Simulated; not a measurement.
Zn2SnO4: competing structures

All numbers below come from DFT PBE, scalar-relativistic, plane waves, PAW. Settings: cutoff 420 eV, Γ-centred meshes spaced at most about 0.3 Å⁻¹ (2π included), Gaussian smearing. No spin polarisation.

Energies over the elements count from the elements' standard structures at the same level (O₂ as a molecule), with no fitted energy shifts. The references include grey tin.

All energies are static (0 K, no zero-point motion). The comparison covers the computed candidates alone. Kohn–Sham gaps at this level usually fall short of measured ones.

Invented guesses and database cells were relaxed alike, and ends that match in structure were merged. ΔE counts from the first row. Coordination counts O atoms around Sn and Zn (those within 1.25 times the shortest such distance or 1.15 times the sum of covalent radii, 1.27 where that leaves under three; a slash parts the counts of unlike sites). The ends were matched against large subsets of the Crystallography Open Database and the Materials Project, so a missing match doesn't prove that a structure is unreported.

```
#                               reached from     type and space group  atoms  Å³/atom  coordination  ΔE (meV/atom)  gap on mesh (eV)                      in databases
1                   a Materials Project cell            Imma (No. 74)     14     12.1  Zn 4/6, Sn 6              0              0.86                 Materials Project
2  MnCu2Cl4 type (Amm2), changed on relaxing            Cmmm (No. 65)      7     12.2    Zn 4, Sn 6             28              0.55                          no match
3        a cell proposed by chemical analogy  spinel, Fd-3m (No. 227)     14     12.0    Zn 6, Sn 4             98              0.43  matches a Materials Project cell
4        a cell proposed by chemical analogy            Cmmm (No. 65)      7     12.3    Zn 6, Sn 6            144              1.19                          no match
```

The lowest: Space group Imma (No. 74), orthorhombic, a = 6.086 Å, b = 6.314 Å, c = 8.800 Å. Zn on a site of symmetry mm2 has 4 O at 2.01–2.05 Å; around Zn on a site of symmetry 2/m lie 6 O at 2.12–2.20 Å; Sn is surrounded by 6 O at 2.07–2.12 Å; O on its first site is surrounded by 3 Zn at 2.01–2.12 Å and 1 Sn at 2.07 Å; O on its second site has 1 Zn at 2.05 Å, 2 Sn at 2.12 Å and 1 Zn at 2.20 Å. Its energy over the elements is −1.486 eV/atom. It lies below the elements, which doesn't yet make it stable against other compounds or structures. Materials Project cells can be hypothetical, and an observed structure of this formula, if there is one, may be missing.

```
CELL_PARAMETERS angstrom
-3.04291 3.15720 4.40014
3.04291 -3.15720 4.40014
3.04291 3.15720 -4.40014
ATOMIC_POSITIONS crystal
Zn 0.89191 0.14191 0.75000
Zn 0.10809 0.85809 0.25000
Zn 0.50000 0.50000 0.50000
Zn 0.50000 0.00000 0.00000
Sn 0.00000 0.50000 0.50000
Sn 0.50000 0.50000 0.00000
O 0.25166 0.73440 0.51726
O 0.71713 0.73440 0.98274
O 0.25059 0.26708 0.51649
O 0.25059 0.73410 0.98351
O 0.74941 0.26590 0.01649
O 0.74941 0.73292 0.48351
O 0.28287 0.26560 0.01726
O 0.74834 0.26560 0.48274
```

The second: Space group Cmmm (No. 65), orthorhombic, a = 5.790 Å, b = 9.012 Å, c = 3.271 Å. Zn is surrounded by 2 O at 1.92 Å and 2 O at 2.08 Å; Sn is surrounded by 2 O at 2.02 Å and 4 O at 2.17 Å; O on a site of symmetry m2m is surrounded by 2 Zn at 1.92 Å and 1 Sn at 2.02 Å; O on a site of symmetry 2mm is surrounded by 2 Zn at 2.08 Å and 2 Sn at 2.17 Å. Counting O atoms around Sn and Zn, the first has Zn 4/6, Sn 6 and the second has Zn 4, Sn 6. Cells relaxed within their symmetry can be saddle points.

```xyz
7
Lattice="2.8948 -4.5060 0.0000 2.8948 4.5060 0.0000 0.0000 0.0000 3.2714" Properties=species:S:1:pos:R:3 pbc="T T T"
Zn    2.8948   -1.4747    1.6357
Zn    2.8948    1.4747    1.6357
Sn    0.0000    0.0000    0.0000
O     2.8948   -2.4830    0.0000
O     1.4295    0.0000    1.6357
O     4.3602    0.0000    1.6357
O     2.8948    2.4830    0.0000
```

Some types were kept out of the candidates beforehand, so the set may lack a known form.
